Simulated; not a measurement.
# Deforming K$_{2}$Se

```yaml
crystal:
  lattice:
    - [0.00000, 3.83800, 3.83800]
    - [3.83800, 0.00000, 3.83800]
    - [3.83800, 3.83800, 0.00000]
  atoms:
    - { symbol: K, position: [0.25000, 0.25000, 0.25000] }
    - { symbol: K, position: [0.75000, 0.75000, 0.75000] }
    - { symbol: Se, position: [0.00000, 0.00000, 0.00000] }
```

Atoms are numbered in the order listed.

The cell is COD entry 1011376, as deposited and not checked against the literature; nothing was relaxed.

All numbers below come from an electronic-structure code, DFT, LDA, PAW with the program's default frozen-core files, scalar-relativistic.

The runs use a Γ-centred 6×6×6 k mesh, Fermi–Dirac smearing of 0.03 eV, cutoff 420 eV, no spin polarisation; the PAW files were made with PBE, and the program remakes their frozen cores for this functional.

The unchanged cell is at -1.48 GPa.

Semilocal functionals give too small gaps.

x, y and z are the Cartesian axes of the cell as listed; fractional coordinates follow a strain, and an engineering shear is twice the off-diagonal strain component.

Vzz stands for the principal value of largest size of the field-gradient tensor, whatever its axis.

Q: One change gave: energy change +1.1 meV/atom; stress change (xx, yy, zz, yz, xz, xy) 0.02, 0.02, 0.02, -0.17, -0.17, -0.17 GPa, compression positive; change of the force on K2 (0.015, 0.015, 0.015) eV/Å; Vzz in 10²¹ V/m²: K1 0 → 0.25 (η = 0.00), Se3 0 → 1.23 (η = 0.00); gap on the k mesh 1.90 → 1.88 eV. Which change was it?
A. equal xy, yz and zx engineering shear strains of -2 %
B. equal xy, yz and zx engineering shear strains of +2 %
C. equal xy, yz and zx engineering shear strains of -1 %
D. equal xy, yz and zx engineering shear strains of +1 %

A: B. For equal xy, yz and zx engineering shear strains of -2 %: energy change +1.3 meV/atom; stress change (xx, yy, zz, yz, xz, xy) 0.02, 0.02, 0.02, 0.20, 0.20, 0.20 GPa, compression positive; change of the force on K1 (0.022, 0.022, 0.022) eV/Å; Vzz in 10²¹ V/m²: K1 0 → -0.26 (η = 0.00), Se3 0 → -1.32 (η = 0.00); gap on the k mesh 1.90 → 1.88 eV. For equal xy, yz and zx engineering shear strains of -1 %: energy change +0.3 meV/atom; stress change (xx, yy, zz, yz, xz, xy) 0.01, 0.01, 0.01, 0.09, 0.09, 0.09 GPa, compression positive; Vzz in 10²¹ V/m²: K1 0 → -0.13 (η = 0.00), Se3 0 → -0.65 (η = 0.00); gap on the k mesh 1.90 → 1.89 eV. For equal xy, yz and zx engineering shear strains of +1 %: energy change +0.3 meV/atom; stress change (xx, yy, zz, yz, xz, xy) 0.01, 0.01, 0.01, -0.09, -0.09, -0.09 GPa, compression positive; Vzz in 10²¹ V/m²: K1 0 → 0.13 (η = 0.00), Se3 0 → 0.63 (η = 0.00); gap on the k mesh 1.90 → 1.89 eV.

Run times: 5 timed runs behind this (inputs of 3 atoms) took 5.3 to 18 s of wall time each (median 7 s), on one thread of Arm Neoverse V1 or Arm Neoverse V2. Launch command: `dft run input.yaml --threads 1 --pin off --max-ram 4096MiB --backend cpu --events-out ev --progress --plain --runs-dir out`. The hosts were shared, and the program was a development build.
